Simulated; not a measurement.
The system is FeSb.

```
CELL_PARAMETERS angstrom
4.06000 0.00000 0.00000
-2.03000 3.51606 0.00000
0.00000 0.00000 5.13000
ATOMIC_POSITIONS crystal
Sb 0.66667 0.33333 0.75000
Sb 0.33333 0.66667 0.25000
Fe 0.00000 0.00000 0.50000
Fe 0.00000 0.00000 0.00000
```

- Program: an electronic-structure code
- Task: relaxation of cell and atoms
- Functional: RPBE
- Dispersion: D4
- Potentials or basis: built-in PAW
- Cutoff: 420 eV (not typed: the program's choice for these potentials)
- k mesh: 8 × 8 × 5
- Occupations: fermi-dirac, width 0.05 eV
- Spin: collinear spin, ferromagnetic start
- Starting moments: [0.0, 0.0, 3.0, 3.0] μB

At the start: volume 18.31 Å³/atom.

Task: Where does the relaxation end?

Result: It ends after 7 steps and the volume is 16.73 Å³/atom (-8.6 %); space group P6_3/mmc (No. 194, to 0.05 Å); moment 2.26 μB per cell.

Step by step:
```
step  energy change (eV)  largest force (eV/Å)  volume (Å³)
   1              0.0000                0.0000        73.23
   2             -0.1943                0.0000        65.78
   3             -0.2012                0.0000        67.33
   4             -0.2026                0.0000        66.89
   5             -0.1991                0.0000        66.89
   6             -0.1991                0.0000        66.92
   7             -0.1991                0.0000        66.92
```

Final structure:
```yaml
crystal:
  lattice:
    - [3.95149, 0.00000, 0.00000]
    - [-1.97575, 3.42209, 0.00000]
    - [0.00000, 0.00000, 4.94855]
  atoms:
    - { symbol: Sb, position: [0.66667, 0.33333, 0.75000] }
    - { symbol: Sb, position: [0.33333, 0.66667, 0.25000] }
    - { symbol: Fe, position: [0.00000, 0.00000, 0.50000] }
    - { symbol: Fe, position: [0.00000, 0.00000, 0.00000] }
```

Caveat: the plane-wave basis is chosen anew once the cell has moved, so the energies of steps on either side of that aren't comparable; only a ferromagnetic start was run, and an antiferromagnetic order may lie lower in energy; the PAW data sets come from PBE, with cores solved anew for the run's functional, which leaves a small shift of forces and pressure.

The RPBE+D4 cell relaxation behind this (4 atoms in its input) took 67 s of wall time on 2 threads of Intel Xeon Platinum 8259CL (Skylake/Cascade Lake), with a peak memory of 0.53 GiB. The command was `dft run input.yaml --threads 2 --pin off --max-ram 5632MiB --backend cpu --events-out ev --progress --plain --runs-dir out`. The host was shared, so the time is rough. The program was a development build.
